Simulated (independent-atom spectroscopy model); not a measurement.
# Simulated characterisation of ZrVF₆

Density 3.177 g/cm³ (from a cell in the Crystallography Open Database); formula mass 256 g/mol; mass fractions Zr 35.6 %, V 19.9 %, F 44.5 %.

**Core-loss edges.** Simulated for a thin specimen: atoms × partial cross section (first Born approximation, Dirac-Hartree-Slater continuum), single scattering, no white lines or giant resonances. Listed are K, p, d and f edges from 35 to 3200 eV; where a pair is split by more than 0.35 of the window only the lower edge is given, and overlap of windows is ignored.

Conditions: 80 keV beam, collection semi-angle 50 mrad, window 100 eV.

```
edge (eV)  assignment  relative intensity  cross section (b)
       37      V M2,3               100.0             146000
      179     Zr M4,5                51.9              75700
      330     Zr M2,3                 6.3               9190
      512      V L2,3                 7.7              11300
      685         F K                 7.7               1880
     2223       Zr L3                0.16                231
```

**Photoelectron survey.** Simulated survey. Each area is atoms × Dirac-Hartree-Slater cross section × dipole angular factor (unpolarised light) × TPP-2M mean free path, with flat transmission and tabulated elemental binding energies, so there are no chemical shifts. The TPP-2M gap parameter is set to 0, which shortens the paths if the solid is an insulator. Listed are full shells bound by more than 14 eV, with kinetic energy above 150 eV and area above 1 % of the strongest (a doublet is listed only if both partners pass the cuts on binding and kinetic energy, and then whole if its stronger partner passes 1 %); Auger lines and the 2s levels of N, O and F are left out, and shallow levels are bands in real solids.

Conditions: photon energy 1486.7 eV, 45° between source and analyser.

| binding energy (eV) | assignment | relative intensity |
| --- | --- | --- |
| 27.1 | Zr 4p3/2 | 4.3 |
| 28.5 | Zr 4p1/2 | 2.3 |
| 37.2 | V 3p | 6.4 |
| 50.6 | Zr 4s | 2.2 |
| 66.3 | V 3s | 3.1 |
| 178.8 | Zr 3d5/2 | 25.6 |
| 181.1 | Zr 3d3/2 | 17.5 |
| 329.8 | Zr 3p3/2 | 27.2 |
| 343.5 | Zr 3p1/2 | 13.9 |
| 430.3 | Zr 3s | 9.9 |
| 512.1 | V 2p3/2 | 29.6 |
| 519.8 | V 2p1/2 | 15.3 |
| 626.7 | V 2s | 14.3 |
| 685.4 | F 1s | 100.0 |

**Photon attenuation.** Computed as the mass-weighted sum of elemental attenuation coefficients from the Elam tables.

| hν (keV) | μ/ρ (cm²/g) | half-value layer (mm) | photo (%) | coherent (%) | incoherent (%) |
| --- | --- | --- | --- | --- | --- |
| 1.68 | 1437 | 0.00152 | 99.8 | 0.2 | 0.0 |
| 5 | 216.8 | 0.0101 | 99.0 | 0.9 | 0.0 |
| 15 | 17.80 | 0.123 | 95.6 | 3.8 | 0.6 |
| 17.48 | 11.66 | 0.187 | 94.2 | 4.8 | 1.0 |
| 54.1 | 2.081 | 1.05 | 88.6 | 4.8 | 6.6 |
| 80 | 0.7728 | 2.82 | 76.2 | 6.6 | 17.2 |
| 150 | 0.2262 | 9.65 | 40.3 | 7.3 | 52.4 |
| 241 | 0.1329 | 16.4 | 17.0 | 5.1 | 77.9 |
| 356 | 0.1011 | 21.6 | 7.4 | 3.1 | 89.5 |
| 661.7 | 0.07272 | 30.0 | 2.1 | 1.3 | 96.6 |

**Electron mean free paths.** Computed with TPP-2M (inelastic) and free-atom Dirac partial waves (elastic, transport); the effective attenuation length for overlayers is L = λ(1 − 0.738 ω) with albedo ω = λ/(λ + λ_tr). The TPP-2M gap parameter is set to 0, which shortens the paths if the solid is an insulator. Both formulas are extrapolated above 2 keV.

TPP-2M valence count per formula unit: 51; free-electron plasmon energy 22.9 eV.

| energy (eV) | inelastic λ (nm) | elastic (nm) | transport (nm) | albedo | attenuation length (nm) |
| --- | --- | --- | --- | --- | --- |
| 200 | 0.744 | 0.632 | 1.66 | 0.310 | 0.574 |
| 212 | 0.768 | 0.654 | 1.76 | 0.303 | 0.596 |
| 1200 | 2.55 | 1.86 | 15.2 | 0.144 | 2.28 |
| 1390 | 2.87 | 2.05 | 18.7 | 0.133 | 2.58 |
| 2000 | 3.83 | 2.63 | 31.8 | 0.108 | 3.53 |
| 3000 | 5.33 | 3.50 | 58.8 | 0.083 | 5.00 |
| 5000 | 8.14 | 5.11 | 131 | 0.058 | 7.79 |
| 10000 | 14.6 | 8.74 | 403 | 0.035 | 14.3 |
